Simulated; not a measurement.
Crystal: OsRu.

```
CELL_PARAMETERS angstrom
2.61325 0.00000 0.00000
-1.30663 2.26314 0.00000
0.00000 0.00000 4.12093
ATOMIC_POSITIONS crystal
Os 0.00000 0.00000 0.50000
Ru 0.66667 0.33333 0.00000
```

The cell comes from a database or a generator and needn't be the stable form of this composition.

The cell isn't the ideal one: volume scaled by 0.88.

```yaml
Program: an electronic-structure code
Task: relaxation of cell and atoms
Functional: LDA
Potentials_or_basis: PseudoDojo standard
Cutoff: 1143 eV
Density_cutoff: 4572 eV
k_mesh: 12 × 12 × 7
Occupations: fermi-dirac, width 0.1 eV
Spin: spin-orbit coupling, no magnetisation
```

At the start: volume 12.19 Å³/atom.

Question: Where does the relaxation end?

Answer: Over 8 steps the energy falls by 185.0 meV/atom and the volume is 13.46 Å³/atom (+10.5 %); space group P-6m2 (No. 187, to 0.05 Å).

The path:
```
step  energy change (eV)  largest force (eV/Å)  volume (Å³)
   1              0.0000                0.0000        24.37
   2             -0.3085                0.0000        28.08
   3             -0.3662                0.0000        27.11
   4             -0.3680                0.0000        26.92
   5             -0.3680                0.0000        26.91
   6             -0.3701                0.0000        26.91
   7             -0.3701                0.0000        26.93
   8             -0.3701                0.0000        26.93
```

Final structure:
```xyz
2
Lattice="2.6987 0.0000 0.0000 -1.3493 2.3371 0.0000 0.0000 0.0000 4.2691" Properties=species:S:1:pos:R:3 pbc="T T T"
Os    0.0000    0.0000    2.1346
Ru    1.3493    0.7790    0.0000
```

Cost: the LDA cell relaxation with spin-orbit coupling behind this (2 atoms in its input) needed 5 min on 2 threads of Arm Neoverse V1. The host was shared with other jobs. The program was a development build.
